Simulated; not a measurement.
Runs of the program on CrBrO. Symmetry: Pmmn, No. 59, orthorhombic system. Conventional cell: a = 3.232 Å, b = 3.863 Å, c = 8.360 Å, α = 90.00°, β = 90.00°, γ = 90.00°. Br (site symmetry mm2) is surrounded by 2 Cr at 2.44 Å. Cr (site symmetry mm2) has 4 O at 1.98 to 2.01 Å as nearest neighbours. O (site symmetry mm2) has 4 Cr at 1.98 to 2.01 Å as nearest neighbours.

```tsv
task	level	cell	cutoff (eV)	points for each segment of the path	gap on the mesh (eV)	pressure (GPa)	moment (μB)	relaxed volume (Å³/atom)	largest force (eV/Å)
relaxation of cell and atoms	r2SCAN	relaxed	500	-	1.35	0.0	6.00	(a)	-
band structure	r2SCAN	as given	500	14	1.15	3.9	6.00	-	1.33
band structure	LDA	as given	420	14	none	-2.8	6.00	-	(b)
relaxation of cell and atoms	PBEsol	relaxed	420	-	0.42	0.0	6.00	17.49	-
```

Alike in all rows: potentials or basis built-in PAW; spin collinear, ferromagnetic start; k mesh 8 × 7 × 4; smearing fermi-dirac 0.05 eV.

Question: Estimate the missing entries.

Answer: (a) 18.06; (b) 0.89.

Caveats: only a ferromagnetic start was run, and an antiferromagnetic order may lie lower in energy; the PAW data sets come from PBE, with cores solved anew for the run's functional, which leaves a small shift of forces and pressure; the magnetic or orbital state may not be the lowest (some runs); odd divisions of the mesh miss points on the zone boundary, where band edges often lie, so the gap on the mesh can be too wide (some runs); the plane-wave basis is chosen anew once the cell has moved, so the energies of steps on either side of that aren't comparable (some runs); forces of over 1 eV/Å show positions far from the minimum, so gaps and moduli don't describe the material at rest (some runs); semilocal functionals often make such compounds metallic where correlation or magnetic order opens a gap, which also shifts bond lengths (some runs).

A k mesh can miss the band edges, and the runs leave out spin-orbit coupling on Br.

A gap of «none» marks a metal or a gap under the smearing width.

Not every run made on this cell is shown here.

Wall times with 6 atoms in the input: LDA band structure, 2.1 min; r2SCAN band structure, 3.9 min; r2SCAN cell relaxation, 4.7 min; PBEsol cell relaxation, 5.2 min. They ran on 2 threads of Arm Neoverse V2 or Intel Xeon at 2.5 GHz (Skylake/Cascade Lake). Launch command: `dft run input.yaml --threads 2 --pin off --max-ram 5632MiB --backend cpu --events-out ev --progress --plain --runs-dir out`. Each time covers all that its run computed. The hosts were shared, and the program was a development build.
